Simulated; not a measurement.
Wanted: the native input for a run.

```yaml
Task: band structure
Functional: LDA
Potentials_or_basis: built-in PAW
Cutoff: "420 eV (not typed: the program's choice for these potentials)"
k_mesh: 9 × 9 × 6
Occupations: fermi-dirac, width 0.05 eV
Spin: no spin polarisation
Path: "[[\"G\", \"X\", \"S\", \"R\", \"A\", \"Z\", \"G\", \"Y\", \"X1\", \"A1\", \"T\", \"Y\"], [\"Z\", \"T\"]]"
Points_for_each_segment_of_the_path: 14
```

Crystal: P2W.

```xyz
6
Lattice="1.5824 -5.5800 0.0000 1.5824 5.5800 0.0000 0.0000 0.0000 4.9732" Properties=species:S:1:pos:R:3 pbc="T T T"
W     1.5824    4.5405    2.4866
W     1.5824   -4.5405    0.0000
P     1.5824    2.2543    1.4935
P     1.5824   -2.2543    3.9801
P     1.5824    0.7823    3.0670
P     1.5824   -0.7823    0.5804
```

One way to write it, as run:

input.yaml

```yaml
crystal:
  lattice:
    - [1.58245, -5.57995, 0.0]
    - [1.58245, 5.57995, 0.0]
    - [0.0, 0.0, 4.9732]
  atoms:
    - { symbol: W, position: [0.09314, 0.90686, 0.5] }
    - { symbol: W, position: [0.90686, 0.09314, 0.0] }
    - { symbol: P, position: [0.298, 0.702, 0.3003] }
    - { symbol: P, position: [0.702, 0.298, 0.8003] }
    - { symbol: P, position: [0.4299, 0.5701, 0.6167] }
    - { symbol: P, position: [0.5701, 0.4299, 0.1167] }
hamiltonian:
  xc: lda
  pseudopotentials: { kind: paw }
kpoints:
  mp_grid: { grid: [9, 9, 6] }
  band_path:
    path:
      - [[0.0, 0.0, 0.0], [0.2701066347, 0.2701066347, 0.0], [0.0, 0.5, 0.0], [0.0, 0.5, 0.5], [0.2701066347, 0.2701066347, 0.5], [0.0, 0.0, 0.5], [0.0, 0.0, 0.0], [-0.5, 0.5, 0.0], [-0.2701066347, 0.7298933653, 0.0], [-0.2701066347, 0.7298933653, 0.5], [-0.5, 0.5, 0.5], [-0.5, 0.5, 0.0]]
      - [[0.0, 0.0, 0.5], [-0.5, 0.5, 0.5]]
    npoints: 14
scf:
  occupations: { method: fermi_dirac, width: 0.05 }
  n_extra_bands: 15
output:
  forces: true
  stress: true
  eigenvalues: true
  fatbands: true
```

Potentials or basis: built-in PAW.

Launch:

```sh
$ dft run input.yaml --threads 2 --pin off --max-ram 5632MiB --backend cpu --events-out ev --progress --plain --runs-dir out
```

Results of the run:

| Quantity | Value |
| --- | --- |
| Pressure | -5.3 GPa |
| Largest force | 0.242 eV/Å |
| Band gap on the k mesh | none (metal or under the smearing width) |

Caveat: spin-orbit coupling is left out, which moves the levels of the heavy elements; the PAW data sets come from PBE, with cores solved anew for the run's functional, which leaves a small shift of forces and pressure.

Run time: 46 s on 2 threads of Arm Neoverse V1, on a shared host, peak memory 0.52 GiB.
